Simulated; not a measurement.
# Relaxing Nb$_{2}$O$_{5}$

Computed with DFT PBEsol, scalar-relativistic, plane waves, PAW. Settings: 420 eV cutoff, 8×8×8 k-mesh, Gaussian smearing of 0.02 eV, no spin polarisation.

What was changed: strain along c alone, the other axes held, atoms relaxed: -3.0 %.

Command:

```bash
dft run input.yaml --threads 2 --pin off --max-ram 5120MiB --backend cpu --events-out ev --progress --plain --runs-dir out
```

Input:

```yaml
crystal:
  lattice:
    - [6.4340594324, -1.9102044735, 0.0124073895]
    - [6.4340594324, 1.9102044735, 0.0124073895]
    - [-0.0503482689, 0.0, 3.8392516442]
  atoms:
    - { symbol: Nb, position: [0.8534048572, 0.8534048572, 0.9455117095] }
    - { symbol: Nb, position: [0.1465951428, 0.1465951428, 0.0544882905] }
    - { symbol: O, position: [0.8503100674, 0.8503100674, 0.4853986754] }
    - { symbol: O, position: [0.1496899326, 0.1496899326, 0.5146013246] }
    - { symbol: O, position: [0.0, 0.0, 0.0] }
    - { symbol: O, position: [0.6845486535, 0.6845486535, 0.0028019359] }
    - { symbol: O, position: [0.3154513465, 0.3154513465, 0.9971980641] }
basis:
  ecutwfc: 420
kpoints:
  mp_grid: { grid: [8, 8, 8] }
hamiltonian:
  xc: pbesol
scf:
  occupations: { method: gaussian, width: 0.02 }
output:
  forces: true
  stress: true
  eigenvalues: true
relax:
  adjacent_minimum: "off"
  f_tol: 0.008
  max_steps: 40
```

F is the free energy.

Steps:

```csv
step,F − F(1) (eV),largest force component (eV/Å)
1,0.0000,0.695
2,-0.0123,0.472
3,-0.0246,0.110
4,-0.0259,0.042
5,-0.0259,0.066
6,-0.0260,0.012
7,-0.0260,0.000
```

Relaxed structure:

```xyz
7
Lattice="6.4341 -1.9102 0.0124 6.4341 1.9102 0.0124 -0.0503 0.0000 3.8393" Properties=species:S:1:pos:R:3 pbc="T T T"
Nb   10.9340    0.0000    3.6935
Nb    1.8838    0.0000    0.1705
O    10.8920    0.0000    1.8879
O     1.9258    0.0000    1.9761
O     0.0000    0.0000    0.0000
O     8.8018    0.0000    0.0211
O     4.0160    0.0000    3.8430
```

It takes space group C2/m (No. 12, monoclinic). The conventional cell has a = 12.868 Å, b = 3.820 Å, c = 3.840 Å, α = 90.00°, β = 90.64°, γ = 90.00°. Nb (site symmetry m) has 5 O at 1.81 to 2.04 Å as nearest neighbours. Around O (site symmetry m) lie 2 Nb at 1.81 to 2.04 Å. O (site symmetry 2/m) is surrounded by 2 Nb at 1.89 Å. O (site symmetry m) has 3 Nb at 1.98 to 2.19 Å as nearest neighbours.

The run converged. The run took 73 s on 2 threads of Arm Neoverse V2, with other jobs on the host, peak memory 0.62 GiB.